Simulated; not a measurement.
Before relaxation, (110) slab as cut from the bulk (BaTiO3, Pm-3m (No. 221), (1 1 0) face):

```xyz
22
Lattice="3.9699 0.0000 0.0000 0.0000 5.6142 0.0000 0.0000 0.0000 26.2285" Properties=species:S:1:pos:R:3 pbc="T T T"
O     1.9849    4.2107    7.5000
O     1.9849    1.4036    7.5000
Ba    0.0000    2.8071    8.9036
Ti    1.9849    0.0000    8.9036
O     0.0000    0.0000    8.9036
O     1.9849    1.4036   10.3071
O     1.9849    4.2107   10.3071
Ba    0.0000    0.0000   11.7107
Ti    1.9849    2.8071   11.7107
O     0.0000    2.8071   11.7107
O     1.9849    4.2107   13.1142
O     1.9849    1.4036   13.1142
Ba    0.0000    2.8071   14.5178
Ti    1.9849    0.0000   14.5178
O     0.0000    0.0000   14.5178
O     1.9849    1.4036   15.9214
O     1.9849    4.2107   15.9214
Ba    0.0000    0.0000   17.3249
Ti    1.9849    2.8071   17.3249
O     0.0000    2.8071   17.3249
O     1.9849    4.2107   18.7285
O     1.9849    1.4036   18.7285
```

Computed with DFT PBEsol, scalar-relativistic, plane waves, PAW. Cutoff 420 eV; k points 7×5×1 on the computed 22-atom cell (Γ-centred); Gaussian smearing, width 0.05 eV; no spin polarisation. The cell repeats along c with a dipole correction in the vacuum.

All atoms are free. The cell is fixed. Force threshold 0.02 eV/Å.

```
step E − E_final (eV) largest force (eV/Å)
   1             2.067                 3.008
   2             1.014                 2.383
   3             0.248                 1.070
   4             0.026                 0.211
   5             0.003                 0.129
   6             0.000                 0.024
   7             0.000                 0.002
```

Q: What is the final structure?

A:
```xyz
22
Lattice="3.9699 0.0000 0.0000 0.0000 5.6142 0.0000 0.0000 0.0000 26.2285" Properties=species:S:1:pos:R:3 pbc="T T T"
O     1.9849    4.2512    7.6210
O     1.9849    1.3630    7.6210
Ba    0.0000    2.8071    8.3819
Ti    1.9849    0.0000    8.7730
O     0.0000    0.0000    9.0091
O     1.9849    1.4234   10.3597
O     1.9849    4.1908   10.3597
Ba    0.0000    0.0000   11.6996
Ti    1.9849    2.8071   11.6149
O     0.0000    2.8071   11.7185
O     1.9849    4.2107   13.1142
O     1.9849    1.4036   13.1142
Ba    0.0000    2.8071   14.5289
Ti    1.9849    0.0000   14.6136
O     0.0000    0.0000   14.5099
O     1.9849    1.3837   15.8687
O     1.9849    4.2305   15.8687
Ba    0.0000    0.0000   17.8467
Ti    1.9849    2.8071   17.4555
O     0.0000    2.8071   17.2193
O     1.9849    4.1702   18.6074
O     1.9849    1.4441   18.6074
```

Spin polarisation was left out, and a magnetic state may lie lower.

Cost: 1 run of about 17 core-minutes, on Arm Neoverse V1 (shared hosts).